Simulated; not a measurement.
Here is a calculation.

input.yaml

```yaml
crystal:
  lattice:
    - [3.639, 0.0, 0.0]
    - [-1.8195, 3.1514664444, 0.0]
    - [0.0, 0.0, 5.868]
  atoms:
    - { symbol: Sn, position: [0.0, 0.0, 0.0] }
    - { symbol: S, position: [0.6666666667, 0.3333333333, 0.75] }
    - { symbol: S, position: [0.3333333333, 0.6666666667, 0.25] }
kpoints:
  mp_grid: { grid: [6, 6, 4] }
  band_path:
    path:
      - [0.0, 0.0, 0.0]
      - [0.5, 0.0, 0.0]
      - [0.3333333333, 0.3333333333, 0.0]
      - [0.0, 0.0, 0.0]
      - [0.0, 0.0, 0.5]
      - [0.5, 0.0, 0.5]
      - [0.3333333333, 0.3333333333, 0.5]
      - [0.0, 0.0, 0.5]
    npoints: 10
scf:
  occupations: { method: fermi_dirac, width: 0.05 }
hamiltonian:
  xc: pbesol
  pseudopotentials: { kind: all_electron, lapw: { basis_error: 0.002 } }
output:
  forces: true
  stress: true
  eigenvalues: true
```

Potentials or basis: all-electron LAPW, scalar-relativistic.

Launch:

```bash
$ dft run input.yaml --threads 2 --pin off --max-ram 8192MiB --backend cpu --events-out ev --progress --plain --runs-dir out
```

Question: Estimate the band gap on the k mesh.

Answer: 1.38 eV, indirect (least direct gap 1.86 eV).

Question: Estimate the pressure.

Answer: 1.2 GPa.

Question: Estimate the largest force.

Answer: 0.092 eV/Å.

Question: What does it give for the band gap along the path?

Answer: 1.41 eV, indirect (least direct gap 1.87 eV).

Levels at the corners of the path, in eV from the valence-band top:
| point | band 23 | band 24 | band 25 | band 26 | band 27 | band 28 |
| --- | --- | --- | --- | --- | --- | --- |
| Γ | -0.39 | -0.39 | -0.01 | 1.86 | 3.49 | 5.33 |
| M | -2.62 | -1.10 | -0.31 | 1.63 | 4.33 | 5.76 |
| K | -3.30 | -1.47 | -1.47 | 1.95 | 6.90 | 6.90 |
| Γ | -0.39 | -0.39 | -0.01 | 1.86 | 3.49 | 5.33 |
| A | -0.77 | -0.25 | -0.25 | 3.06 | 3.58 | 5.07 |
| L | -1.86 | -0.78 | -0.68 | 1.41 | 4.54 | 5.40 |
| H | -3.69 | -0.37 | -0.37 | 3.03 | 5.24 | 5.24 |
| A | -0.77 | -0.25 | -0.25 | 3.06 | 3.58 | 5.07 |

Caveat: spin-orbit coupling is left out, which moves the levels of the heavy elements; this functional lacks dispersion, which binds the layers, so the pressure and a relaxed spacing across them are unreliable.

The PBEsol band structure behind this (3 atoms in its input) took 16 s of wall time on 2 threads of AMD EPYC 7R43 (Zen 3), with a peak memory of 0.3 GiB. The host was shared with other jobs. The program was a development build.
